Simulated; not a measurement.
# GaN with Si replacing Ga: Gradients around a point defect

Defect: Si replacing Ga, cell charge +1, 48 atoms; a supercell of GaN (wurtzite type, P6_3mc) built from an entry of the Crystallography Open Database (COD), with the ions relaxed around the defect (PBE).

```cif
data_structure
_symmetry_space_group_name_H-M 'P 1'
_symmetry_Int_Tables_number 1
_cell_length_a 6.3600
_cell_length_b 9.5400
_cell_length_c 10.3320
_cell_angle_alpha 90.000
_cell_angle_beta 90.000
_cell_angle_gamma 120.000
_cell_volume 542.90
loop_
_atom_site_label
_atom_site_type_symbol
_atom_site_fract_x
_atom_site_fract_y
_atom_site_fract_z
_atom_site_occupancy
Si1 Si 0.16661 0.22238 0.99984 1
Ga2 Ga 0.16674 0.22226 0.49815 1
Ga3 Ga 0.16630 0.55583 0.00020 1
Ga4 Ga 0.16761 0.55541 0.49967 1
Ga5 Ga 0.16213 0.88746 0.00051 1
Ga6 Ga 0.16660 0.88932 0.49965 1
Ga7 Ga 0.66988 0.22614 0.00078 1
Ga8 Ga 0.66614 0.22156 0.49939 1
Ga9 Ga 0.66543 0.55292 0.00060 1
Ga10 Ga 0.66514 0.55481 0.49944 1
Ga11 Ga 0.66994 0.88922 0.00107 1
Ga12 Ga 0.66762 0.88970 0.49946 1
Ga13 Ga 0.33342 0.11046 0.24749 1
Ga14 Ga 0.33117 0.11182 0.74922 1
Ga15 Ga 0.33367 0.44513 0.24750 1
Ga16 Ga 0.33161 0.44214 0.74939 1
Ga17 Ga 0.33352 0.77800 0.25056 1
Ga18 Ga 0.33451 0.77867 0.74884 1
Ga19 Ga 0.83249 0.11070 0.24772 1
Ga20 Ga 0.83672 0.11207 0.74915 1
Ga21 Ga 0.83391 0.44485 0.25119 1
Ga22 Ga 0.83372 0.44476 0.74835 1
Ga23 Ga 0.83292 0.77732 0.25090 1
Ga24 Ga 0.83224 0.77714 0.74876 1
N25 N 0.16655 0.22208 0.17232 1
N26 N 0.16671 0.22223 0.68644 1
N27 N 0.16658 0.55576 0.18765 1
N28 N 0.16839 0.55541 0.68957 1
N29 N 0.16591 0.88856 0.18784 1
N30 N 0.16695 0.88989 0.68956 1
N31 N 0.66702 0.22265 0.18739 1
N32 N 0.66542 0.22066 0.69045 1
N33 N 0.66667 0.55505 0.18802 1
N34 N 0.66415 0.55444 0.68904 1
N35 N 0.66713 0.88891 0.18828 1
N36 N 0.66833 0.89061 0.68915 1
N37 N 0.33282 0.11163 0.43562 1
N38 N 0.32113 0.11988 0.94315 1
N39 N 0.33219 0.44320 0.43540 1
N40 N 0.31926 0.42617 0.94299 1
N41 N 0.33363 0.77806 0.43897 1
N42 N 0.33727 0.78100 0.93827 1
N43 N 0.83485 0.11192 0.43568 1
N44 N 0.85901 0.12040 0.94304 1
N45 N 0.83343 0.44418 0.43940 1
N46 N 0.83471 0.44517 0.93708 1
N47 N 0.83293 0.77741 0.43907 1
N48 N 0.82894 0.77469 0.93779 1
```

Atom numbers follow the list; atoms alike are taken as one site, whose name carries the number of the first.

The defect sits at fractional position (0.1666, 0.2224, 0.9998).

Method: Kohn–Sham DFT, PBE, plane waves and PAW, scalar-relativistic, 420 eV cutoff, Γ-centred 4×3×2 k-points, Fermi–Dirac smearing 0.01 eV, cell charge +1.

C_Q = eQV_zz/h, which is 24.18 MHz for Q = 1 b and V_zz = 10²¹ V/m²; η = (V_xx − V_yy)/V_zz.

Moments used: Q(14N) = 20.44 mb; Q(69Ga) = 171.0 mb. A dash for C_Q marks nuclei without such a moment.

The last gradient column comes from a run on the pure host: its own cell of 4 atoms at the same lattice, PBE, 12×12×7 k-points, ions relaxed with PBE. Small differences can come from the two k-meshes. Its pressure is 7 GPa.

(1) What gradients do the nuclei at and around the defect feel?

Results:

(1) The run is not spin-polarised.

| site | atoms alike | distance (Å) | V_zz (10²¹ V/m²) | η | C_Q (MHz) | V_zz (η) in the pure host |
| --- | --- | --- | --- | --- | --- | --- |
| Si | 1 | 0.00 | -0.30 | 0.26 | – | Ga 0.42 (0.00) |
| N25 | 1 | 1.78 | 1.03 | 0.06 | 0.512 | 0.024 (0.00) |
| N40 | 1 | 1.78 | 0.95 | 0.20 | 0.471 | 0.024 (0.00) |
| N44 | 1 | 1.79 | 1.15 | 0.36 | 0.568 | 0.024 (0.00) |
| N38 | 1 | 1.80 | 1.13 | 0.55 | 0.560 | 0.024 (0.00) |
| Ga15 | 1 | 3.15 | 3.65 | 0.30 | 15.1 | 0.42 (0.00) |
| Ga13 | 1 | 3.15 | 3.46 | 0.31 | 14.3 | 0.42 (0.00) |
| Ga19 | 1 | 3.15 | 3.51 | 0.29 | 14.5 | 0.42 (0.00) |
| Ga16 | 1 | 3.16 | 4.21 | 0.12 | 17.4 | 0.42 (0.00) |
| Ga20 | 1 | 3.16 | 4.39 | 0.15 | 18.2 | 0.42 (0.00) |
| Ga7 | 1 | 3.18 | -5.04 | 0.09 | -20.9 | 0.42 (0.00) |
| Ga6 | 1 | 6.06 | 1.00 | 0.78 | 4.14 | 0.42 (0.00) |
| N41 | 1 | 6.65 | 0.12 | 0.92 | 0.059 | 0.024 (0.00) |

The nearest sites are listed, then the nearest (where missing) and the farthest of each element, and those where the tensor moves most: 13 of 48 sites, with |V_zz| up to 4.32 on the others.

Against the pure host, among the host's own atoms, the gradient tensor moves most on Ga7 at 3.18 Å, by 5.25 along its most changed direction (V_zz from 0.42 to -5.04); on N41, the farthest listed (6.65 Å), it moves by 0.10. On Ga15, Ga13 and Ga19 the largest value lies along another axis than in the host, so the two V_zz can't be compared directly.

The impurity has 4 N at 1.78–1.80 Å.

The defect repeats with the cell of 48 atoms, so it feels its images. Ga7, Ga6 and N41 lie about as near to a second image as to the first, so V_zz and η there (zeros too) aren't those beside a lone defect. The shape of the repeated cell lowers the symmetry of the defect's site from 3m to 1, so η and the spread among like neighbours partly reflect the cell. A uniform background compensates the cell's charge. The cell keeps the host's lattice, and with the defect in it the PBE pressure is 6 GPa (in a charged cell this depends on the convention for the mean potential). Where η is near 1 the sign of V_zz means little.

Run times: of two timed runs behind this (inputs of 4 to 48 atoms), the shorter took 47 s of wall time and the longer 8.2 min, on 1 to 4 threads of Arm Neoverse N1 or Arm Neoverse V2. Launch command of the longer: `dft run input.yaml --threads 4 --pin off --max-ram 8192MiB --backend cpu --events-out ev --progress --plain --runs-dir out`. The machines were shared with other jobs. The program was a development build.
